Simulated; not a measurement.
# InP (F-43m): a series of runs, part 2 of 2

The steps go on from the part before.

**5. Single point, PBE0, spin-orbit coupling, no magnetisation**

input.yaml reads:

```yaml
crystal:
  lattice:
    - [0.0, 2.9305, 2.9305]
    - [2.9305, 0.0, 2.9305]
    - [2.9305, 2.9305, 0.0]
  atoms:
    - { symbol: In, position: [0.0, 0.0, 0.0] }
    - { symbol: P, position: [0.75, 0.75, 0.75] }
hamiltonian:
  xc: pbe0
  pseudopotentials: { kind: paw_fr }
magnetization:
  noncollinear: true
  spin_orbit: true
kpoints:
  mp_grid: { grid: [4, 4, 4] }
scf:
  occupations: { method: fermi_dirac, width: 0.05 }
output:
  forces: true
  stress: true
  eigenvalues: true
```

Potentials or basis: built-in PAW.

Run with:

```
$ dft run input.yaml --threads 2 --pin off --max-ram 5632MiB --backend cpu --events-out ev --progress --plain --runs-dir out
```

The log of the run:

```text
Warning: output.stress: scf.convergence.dr2_threshold = 1e-7 eV (the SCF's general default) is looser than the 2e-10 eV advised for a printed stress (1e-10 eV for each atom of the cell: 2). What an SCF threshold leaves in a stress goes as its square root, and in the free energy as the threshold itself, and one threshold admits the most on a small cell: of the crystals measured, under no hybrid functional and no lock of the moments, on runs that ended without the residual-converged pass, on stresses that held no estimate of that error, the worst erred by over 100 MPa in a component at 1e-7 eV an atom and by under 5 at 1e-10. Set scf.convergence.dr2_threshold to 2e-10 eV or tighter. The threshold is an SCF's pass mark: one that does not reach it within its budget of iterations ends unconverged, or closes short of it on a stop that the run arms, and scf.convergence.dr2_threshold's page says what that costs each kind of run
Warning: output.stress: scf.exx.energy_threshold = 1e-6 eV is looser than the 2e-8 eV advised for a stress under a hybrid functional (1e-8 eV for each atom of the cell: 2). Every SCF of the exchange loop can meet its threshold on dr2 while the loop round them stops early: no threshold on dr2 bounds what that leaves in the stress. Set scf.exx.energy_threshold to 2e-8 eV or tighter. The threshold is the loop's pass mark: a loop that does not reach it within its budget of cycles ends unconverged, and scf.exx.energy_threshold's page has the law
Warning: RAYON_NUM_THREADS=2 ignored (pool sized by the plan → 2); use --threads N
Engine: dft, x86_64-unknown-linux-gnu
Pseudopotentials: kind: paw_fr
Pseudopotential: In, paw_fr, valence charge 13, recommended cutoff 420 eV (normal), In.paw#standard-fr
Pseudopotential: P, paw_fr, valence charge 5, recommended cutoff 420 eV (normal), P.paw#standard-fr
Functional definition: PBE0
  parameter a = 0.25
  parameter kappa = 0.804
  parameter beta = 0.06672455060314922
  exchange = (1 - a)*pbe_x(kappa = kappa, mu = beta*pi^2/3) + a*exact_x
  correlation = pbe_c(beta = beta)
non-collinear run that drives no moment, with spin-orbit: no starting moment large enough to seed its density (crystal.atoms[].spin), no starting occupations that ask for one, no magnetisation constraint and no magnetic field, so the semilocal B_xc is pinned to zero
Crystal: 2 atoms, lattice volume = 50.333 Å³
Basis set: ecut = 420 eV, 941 PW (Γ), exchange–correlation on 60×60×60 points (8 copies of the dense FFT grid, shifted against one another)
Bands: 26, of which v1, the nominal top of the filled ones, is band 18 counted from 1 (17 counted from 0)
Symmetry: 24 space group operations + 24 with time reversal
Magnetic group: BNS 216.75 (UNI 1577), of the structure as read, at distance tolerance 3.7e-5 Å
k-points: 8 of 64 (time reversal used)
Projection manifold: j_resolved (fully-relativistic pseudo-atomic orbitals)
Non-local potential: In, projectors of the file, l = 0: 2, l = 1: 4, l = 2: 4, l = 3: 4
Non-local potential: P, projectors of the file, l = 0: 2, l = 1: 4, l = 2: 4
PAW form: soft (Blöchl's): semilocal exchange-correlation on the pseudo side does not see the compensation charge
PAW frozen core: In, regenerated for the run's functional, and the local potential with it (the file was generated under x = pbe(κ = 0.804, μ = 0.2195149727645171), c = pbe(β = 0.06672455060314922))
PAW frozen core: P, regenerated for the run's functional, and the local potential with it (the file was generated under x = pbe(κ = 0.804, μ = 0.2195149727645171), c = pbe(β = 0.06672455060314922))
PAW one-centre angular grid: In, 590 points (default); XC on 64 Gauss nodes
PAW one-centre angular grid: P, 110 points (default); XC on 64 Gauss nodes
Initial density: superposition of atomic densities (chi_scale 0.1, normalization cell, long waves kept (reshape's long-wave potential 0.00 eV rms))
Initial wavefunctions: pseudopotential atomic-orbital guess
Functional: x = pbe(κ = 0.804, μ = 0.2195149727645171), c = pbe(β = 0.06672455060314922), warm-up for x = 0.75 pbe(κ = 0.804, μ = 0.2195149727645171) + 0.25 exact, c = pbe(β = 0.06672455060314922)
SCF iter   1: F=—  HF=-6356.019090 eV  |F-HF|=—  |Δ(HF+E_count)|=         —  Δρ=3.62e-2  dr2=9.49e-1  dr2_m=0.00e0 (ungated)  ethr=1.00e-1  |M|=0.00e0 ∫|m|=0.00e0 μB  |m|>n=0.0e0 m-floor=0.0e0 τ_xc=0.0e0  β_m=0.30  ⟨swp⟩=4.5  Hψ=791  notcnv=0
preconditioner: auto → none  [insulator: Δε(μ)=0.966 eV  Ē_g=14.470 eV  σ=0.050 eV  W_gap=1.00  n_scr=14 (ndim 8)  ℏωp=22.2 eV  f_vac=0.000  D(μ)=0.00/eV (n_scr^D=0)]
SCF iter   2: F=—  HF=-6355.815528 eV  |F-HF|=—  |Δ(HF+E_count)|=   2.04e-1  Δρ=2.26e-2  dr2=2.29e-1  dr2_m=0.00e0 (ungated)  ethr=5.27e-3  |M|=0.00e0 ∫|m|=0.00e0 μB  |m|>n=0.0e0 m-floor=0.0e0 τ_xc=0.0e0  β_m=0.43  ⟨swp⟩=3.0  Hψ=467  notcnv=0
iter 3 solved again at ethr=1.01e-4 eV; its pass at ethr=1.27e-3 eV (dr2=1.81e-2 eV) is discarded
SCF iter   3: F=—  HF=-6355.797448 eV  |F-HF|=—  |Δ(HF+E_count)|=   1.81e-2  Δρ=7.55e-3  dr2=1.85e-2  dr2_m=0.00e0 (ungated)  ethr=1.01e-4  |M|=0.00e0 ∫|m|=0.00e0 μB  |m|>n=0.0e0 m-floor=0.0e0 τ_xc=0.0e0  β_m=0.56  ⟨swp⟩=3.6  Hψ=979  notcnv=0  defer=2
[... 23 lines left out ...]
SCF iter   1: F=—  HF=-6355.925323 eV  |F-HF|=—  |Δ(HF+E_count)|=         —  Δρ=2.79e-5  dr2=5.35e-7  dr2_m=0.00e0 (ungated)  ethr=3.14e-7  |M|=0.00e0 ∫|m|=0.00e0 μB  |m|>n=0.0e0 m-floor=0.0e0 τ_xc=0.0e0  β_m=0.30  ⟨swp⟩=4.5  Hψ=515  notcnv=0
preconditioner: auto → none  [insulator: Δε(μ)=2.165 eV  Ē_g=17.492 eV  σ=0.050 eV  W_gap=1.00  n_scr=14 (ndim 8)  ℏωp=22.2 eV  f_vac=0.019  D(μ)=0.00/eV (n_scr^D=0)]
SCF iter   2: F=—  HF=-6355.925323 eV  |F-HF|=—  |Δ(HF+E_count)|=   9.01e-8  Δρ=8.03e-6  dr2=6.27e-8  dr2_m=0.00e0 (ungated)  ethr=2.71e-9  |M|=0.00e0 ∫|m|=0.00e0 μB  |m|>n=0.0e0 m-floor=0.0e0 τ_xc=0.0e0  β_m=0.65  ⟨swp⟩=3.9  Hψ=529  notcnv=0
SCF iter   3: F=-6355.925323 eV  HF=-6355.925323 eV  |F-HF|=3.38e-9  |Δ(HF+E_count)|=   2.01e-7  Δρ=5.42e-6  dr2=9.54e-9  dr2_m=0.00e0 (ungated)  ethr=1.10e-10  |M|=0.00e0 ∫|m|=0.00e0 μB  |m|>n=0.0e0 m-floor=0.0e0 τ_xc=0.0e0  ⟨swp⟩=4.2  Hψ=657  notcnv=0
SCF 3 converged in 3 iterations: F = -6355.925323 eV  dr2 = 9.54e-9
  Residual-converged pass: ⟨swp⟩=2.5  Hψ=359  notcnv=0  max |occ|·‖R‖ = 2.4e-6 eV (tolerance 2.4e-6 eV)  dr2=9.49e-9  dr2_m=0.00e0 (ungated)  dr2_onsite=9.59e-10  max |Δocc| = 1.5e-19
hybrid outer 2: dexx = +2.573e-7 eV, tail = 2.43e-8 eV, Δε = 2.12e-3 eV (about 1.39e-4 eV left of the loop's levels)
hybrid SCF converged: 2 outer / 10 inner (+6 warm-up), last move |dexx| = 2.57e-7 eV, tail = 2.43e-8 eV
Magnetization: |M| = 0.0000 μB,  M = (+0.0000, +0.0000, +0.0000) μB
Absolute magnetization: 0.0000 μB (∫|m|)
  site 0: m = (+0.0000, +0.0000, +0.0000) μB, |m| = 0.0000 μB  (R = 1.05 Å)
  site 1: m = (+0.0000, +0.0000, +0.0000) μB, |m| = 0.0000 μB  (R = 1.05 Å)
Free energy (F): -6355.925323 eV
Frozen-core exchange: fock
Harris-Foulkes:  -6355.925323 eV  (|F-HF|=3.38e-9)
Internal energy: -6355.925323 eV  (E = F + TS)
E sigma→0 (E₀):  -6355.925323 eV
Fermi energy:    7.380275 eV
--- Per-component energies (eV) ---
  E_band       = -87.578923
  E_kinetic    = 314.269628
  E_local      = -1399.036813  (includes V_loc(G=0)·N_el)
  E_nonlocal   = 401.097617
  E_hartree    = 553.469249
  E_xc         = -212.826724
  E_vxc        = -123.714998  (∫ρ·V_xc dr)
  E_exx        = -47.920164  (= α·E_x^exact, valence–valence)
  E_paw        = -4744.725851  (= ΣΔE_a)
  E_vpaw       = -291.293417  (= ΣTr[D̂ρ^β])
  E_aug_tail   = 0.000030  (compensation charges beyond the density's cutoff)
  E_ewald      = -1220.708286
  E_core_change = 0.455989  (= ΣΔE_core)
  E_smearing   = -0.000000  (= −TS)
  E_closure    = 0.000001  (closes the sum)
  Σ components = -6355.925323   (vs F -6355.925323, Δ=-9.09e-13)
--- Forces (eV/Å), atoms counted from 1 ---
  atom   1  In    -0.00000000     0.00000000     0.00000000
  atom   2  P      0.00000000    -0.00000000    -0.00000000
  max |Σ_I F_I| component: 1.20e-16 eV/Å
--- Stress (GPa, compression-positive) ---
        1.435385       0.000000      -0.000000
        0.000000       1.435385       0.000000
       -0.000000       0.000000       1.435385
  P = ⅓ Tr σ = 1.4354 GPa (14.354 kbar)
--- Band table (eV; the first three rows and the last of 8) ---
  k-point 0: bands = ["-10.2214", "-10.2214", "-10.2214", "-10.2214", "-9.4155", "-9.4155", "-9.3043", "-9.3043", "-9.3043", "-9.3043", "-6.5638", "-6.5638", "6.1589", "6.1589", "6.2795", "6.2795", "6.2795", "6.2795", "8.4442", "8.4442", "11.5432", "11.5432", "12.0050", "12.0050", "12.0050", "12.0050"]
  k-point 1: bands = ["-10.2298", "-10.2298", "-10.2210", "-10.2100", "-9.4183", "-9.4183", "-9.3278", "-9.3278", "-9.2900", "-9.2766", "-5.8265", "-5.8265", "2.5130", "2.5130", "5.5736", "5.5736", "5.6781", "5.6924", "9.5221", "9.5221", "12.4720", "12.4720", "12.7299", "12.7362", "13.2161", "13.2161"]
  k-point 2: bands = ["-10.2416", "-10.2416", "-10.2106", "-10.2106", "-9.4161", "-9.4161", "-9.3477", "-9.3477", "-9.2607", "-9.2607", "-4.6808", "-4.6808", "-0.0872", "-0.0872", "5.0939", "5.0939", "5.2233", "5.2233", "9.1997", "9.1997", "12.5178", "12.5178", "12.6760", "12.6760", "14.9876", "14.9876"]
  k-point 7: bands = ["-10.3075", "-10.2359", "-10.1790", "-10.1641", "-9.5150", "-9.3445", "-9.3331", "-9.3049", "-9.2727", "-9.2694", "-3.8866", "-3.8778", "0.1029", "0.1185", "2.8938", "2.9736", "3.0425", "3.1207", "11.9814", "11.9880", "12.3663", "12.3921", "13.3292", "13.5629", "13.9651", "14.0117"]
```

Wall time 57 s (2 threads of Intel Xeon Platinum 8375C at 2.90GHz (Ice Lake), shared host); peak memory 1 GiB.

What came out:

* Free energy: -6355.9253 eV
* Pressure: 1.4 GPa
* Band gap on the k mesh: 2.16 eV, direct

Levels at points of the mesh, in eV from the valence-band top:
```
             k point  band 16  band 17  band 18  band 19  band 20  band 21
  (0.00, 0.00, 0.00)     0.00     0.00     0.00     2.16     2.16     5.26
 (0.00, 0.00, -0.50)    -1.19    -1.06    -1.06     2.92     2.92     6.24
(0.00, -0.50, -0.50)    -2.67    -2.57    -2.57     3.01     3.01     3.66
```

Caveat: the k mesh is coarse (spacing up to 0.46 Å⁻¹), so the values aren't converged, least of all with exact exchange; the PAW data sets come from PBE, with cores solved anew for the run's functional, which leaves a small shift of forces and pressure; the thresholds are loose for stress.

**6. The runs side by side**

```csv
task,level,potentials or basis,spin,cell,k mesh,cutoff (eV),smearing,driver,other keys,mesh quality,gap on the mesh (eV),pressure (GPa),relaxed volume (Å³/atom)
relaxation of cell and atoms,PBE,built-in PAW,off,relaxed,8 × 8 × 8,420,fixed,chain,hamiltonian.xc = pbe; basis.ecutrho_ratio = 9; …,not flagged,0.44,0.0,26.46
relaxation of cell and atoms,PBEsol+D3(BJ),PseudoDojo PBEsol,"collinear, ferromagnetic start",relaxed,8 × 8 × 8,952,methfessel-paxton 0.1 eV,chain,-,not flagged,0.71,0.0,24.74
single point,PBE0,built-in PAW,"SOC, no magnetisation",as given,4 × 4 × 4,420,fermi-dirac 0.05 eV,-,-,coarse,2.16,1.4,-
```

Caveats: some runs use coarse meshes; spin-orbit coupling is left out, which moves the levels of the heavy elements (some runs); the potentials were made for another functional, which shifts forces and pressure (some runs); the starting moments weren't kept (some runs); the PAW data sets come from PBE, with cores solved anew for the run's functional, which leaves a small shift of forces and pressure (some runs); the thresholds are loose for stress (some runs).

Total energies depend on the potentials used, so only differences within one code and one set of settings carry meaning.
